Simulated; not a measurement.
# IrO2, one structure, two calculations

Cell: a structure deposited in the COD, atoms as given.

```cif
data_IrO2
_symmetry_space_group_name_H-M 'P4_2/mnm'
_symmetry_Int_Tables_number 136
_cell_length_a 4.4990
_cell_length_b 4.4990
_cell_length_c 3.1460
_cell_angle_alpha 90.000
_cell_angle_beta 90.000
_cell_angle_gamma 90.000
loop_
_atom_site_label
_atom_site_type_symbol
_atom_site_symmetry_multiplicity
_atom_site_Wyckoff_symbol
_atom_site_fract_x
_atom_site_fract_y
_atom_site_fract_z
Ir Ir 2 a 0.0000 0.0000 0.0000
O O 4 f 0.3110 0.3110 0.0000
```

One atom of each set is listed.

First run. The numbers come from a DFT calculation (PBE, plane waves and PAW, scalar-relativistic, collinear spin, 420 eV cutoff, Γ-centred 7×7×10 k-points, Fermi–Dirac smearing 0.02 eV). Start moments as typed (μB): 1 on each Ir, none on the rest.

```tsv
site	V_zz (10²¹ V/m²)	η
Ir	-16.12	0.10
O	-9.60	0.20
```

Second run. The same atoms and settings, except that the mesh is 10×10×15 and the Fermi–Dirac smearing is 0.05 eV.

(1) What does the second run give?

Answers

(1) 

```json
{"site": "Ir", "V_zz": "-15.66", "η": "0.13", "change of V_zz": "+0.46"}
{"site": "O", "V_zz": "-9.61", "η": "0.20", "change of V_zz": "-0.01"}
```

The largest change of V_zz is on Ir, from -16.12 to -15.66. In per cent, |V_zz| changes by -3 on Ir, 0 on O (all sites that start above 2).

At this cell the PBE pressure is 8 GPa (principal stresses up to 13 GPa in size), so with PBE the cell would grow if it were relaxed. The entry's cell may itself be off. The largest force is 0.6 eV/Å, so the atoms aren't at the calculated equilibrium and relaxing them would move these values. Spin–orbit coupling is left out, which by the program's warning shifts gradients at and beside heavy atoms such as Ir by some per cent, and by up to a factor of two. Semilocal functionals can leave a metal where correlation in the d or f shell opens a gap in the real compound, and that would change the values at and beside Ir. The start moments die out, and the run ends without spin.

Of two timed runs behind this (inputs of 6 atoms), the shorter took 11 s of wall time and the longer 28 s, on one thread of Intel Xeon 6975P-C (Granite Rapids). Launch command: `dft run input.yaml --threads 1 --pin off --max-ram 3072MiB --backend cpu --events-out ev --progress --plain --runs-dir out`. The hosts were shared, so the times are rough. The program was a development build.
